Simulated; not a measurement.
## Notes on AlCuS$_{2}$

```xyz
8
Lattice="-2.6984 2.6984 5.2840 2.6984 -2.6984 5.2840 2.6984 2.6984 -5.2840" Properties=species:S:1:pos:R:3 pbc="T T T"
Cu    0.0000    0.0000    0.0000
Cu    0.0000    2.6984    2.6420
Al    0.0000    0.0000    5.2840
Al    2.6984    0.0000    2.6420
S     1.4464    1.3492    1.3210
S     1.3492    3.9505   -1.3210
S     1.2521    1.3492    6.6049
S     1.3492   -1.2521    3.9630
```

Method: r2SCAN, collinear spin; PAW, plane waves to 500 eV, 5×5×5 Γ-centred mesh, gaussian occupations (width 0.0761 eV), atoms fixed.

The state carries no moments; the state need not be the lowest.

Task: What is the character of the valence top and the conduction bottom?

Result: Within 0.7 eV of the edges, the states project mainly on Cu d (70 %) and S p (25 %) below the gap and on Al p (36 %) and S s (18 %) above it.

Task: Is the cell too large or too small?

Result: The pressure is -2.9 GPa (compression positive), so with the atoms held at these fractions the cell would first shrink.

Task: Which atom feels the largest force, and which way?

Result: The largest is on S7 (and as large on other atoms): 0.48 eV/Å, components (0.48, 0.00, 0.00). It makes 124° with the line to a nearest neighbour, Al3 at 2.27 Å.

Task: Metal or insulator? Give the gap.

Result: The gap is 2.14 eV, direct at the points sampled. A semilocal functional usually gives too small a gap.

Origin: a database entry at a rescaled volume. Caveats: the input typed no starting moments.

Timing: the run behind this (8 atoms in its input) took 2.5 min (wall time) on one thread (processor not recorded). The program was a development build.
